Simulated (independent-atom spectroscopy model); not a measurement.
Simulated without chemical shifts from Dirac-Slater cross sections, dipole angular factors and TPP-2M paths; analyser transmission is flat. The TPP-2M gap parameter is set to 0, which shortens the paths if the solid is an insulator. Listed are full shells bound by more than 14 eV, with kinetic energy above 150 eV and area above 1 % of the strongest (a doublet is listed only if both partners pass the cuts on binding and kinetic energy, and then whole if its stronger partner passes 1 %); Auger lines and the 2s levels of N, O and F are left out, and shallow levels are bands in real solids. Conditions: photon energy 1486.7 eV, 90° between source and analyser; density 4.145 g/cm³.

Task: Which composition gives this spectrum?

```csv
binding energy (eV),relative intensity
18.3,7.4
30.8,16.9
32.6,8.7
34.8,6.6
56.4,9.2
162.5,40.9
163.6,20.9
202.3,87.7
205.0,60.6
230.9,60.0
294.6,46.1
297.3,23.6
360.6,100.0
376.1,50.4
378.6,43.8
466.6,40.1
```

In this model the signal per atom, relative to the largest, is 0.461 for the peak at 294.6, 1.00 for the peak at 360.6, 0.300 for the peak at 230.9.

A. KNb₆S₈
B. KNbS₂
C. K₂Nb₃S₆
D. K₂Nb₃S₂

Result: B. Assignments: 18.3 K 3p, 30.8 Nb 4p3/2, 32.6 Nb 4p1/2, 34.8 K 3s, 56.4 Nb 4s, 162.5 S 2p3/2, 163.6 S 2p1/2, 202.3 Nb 3d5/2, 205.0 Nb 3d3/2, 230.9 S 2s, 294.6 K 2p3/2, 297.3 K 2p1/2, 360.6 Nb 3p3/2, 376.1 Nb 3p1/2, 378.6 K 2s, 466.6 Nb 3s. Intensity over signal per atom gives K 46.1/0.461 ≈ 100, Nb 100.0/1.00 ≈ 100, S 60.0/0.300 ≈ 200, in the ratio 1 : 1 : 2.
